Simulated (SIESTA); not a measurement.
Cu3Pt under changes of volume

One of the cells (12.766 Å³/atom); the others are scaled copies at fixed shape and fractional positions:

```
CELL_PARAMETERS angstrom
3.71000 0.00000 0.00000
0.00000 3.71000 0.00000
0.00000 0.00000 3.71000
ATOMIC_POSITIONS crystal
Pt 0.00000 0.00000 0.00000
Cu 0.50000 0.50000 0.00000
Cu 0.50000 0.00000 0.50000
Cu 0.00000 0.50000 0.50000
```

| Property | Result |
| --- | --- |
| Program | SIESTA 5.4.2 |
| Functional | LDA |
| Potentials or basis | PseudoDojo 0.4 standard (LDA files) |
| Basis | DZP (energy shift 0.003 Ry; two zetas on semicore shells) |
| Grid cutoff | 800 Ry |
| Energy shift | 0.003 Ry |
| k mesh | 7 × 7 × 7 |
| Occupations | fermi-dirac, width 0.05 eV |
| Spin | no spin polarisation |

```tsv
volume (Å³/atom)	energy over the lowest point (meV/atom)	pressure (GPa)
12.000	0.00	0.0
12.256	3.67	-4.6
12.511	14.10	-8.4
12.766	30.28	-11.9
13.022	?	?
13.277	77.61	-17.6
13.532	107.60	-20.0
```

**Question.** What does the run at 13.022 Å³/atom give?

**Answer.** Energy over the lowest point 51.71 meV/atom; pressure -14.9 GPa.

Worked out: A Birch-Murnaghan fit of order 3 (a polynomial in V^(-2/3)) to the other rows has its minimum at 12.00 Å³/atom, just outside them, with B0 = V·E''(V) = 222 GPa and B' = 4.8. It gives 51.71 meV/atom at 13.022 Å³/atom, against the run's 51.71, and -dE/dV = -14.9 GPa, against -14.9.

Energies are extrapolated to zero smearing.

Caveats: short orbitals over semicore shells can move pressures by several GPa; the basis of atomic orbitals isn't converged, which shifts pressures, moduli and gaps.

Time and hardware: 7 timed runs behind this (LDA single point; inputs of 4 atoms) took 55 to 71 s of wall time each (median 58 s), on one thread of Intel Xeon 6975P-C (Granite Rapids). Launch command of the longest: `siesta Cu3Pt.fdf > Cu3Pt.out 2>&1`. The hosts were shared with other jobs, which can slow a run.
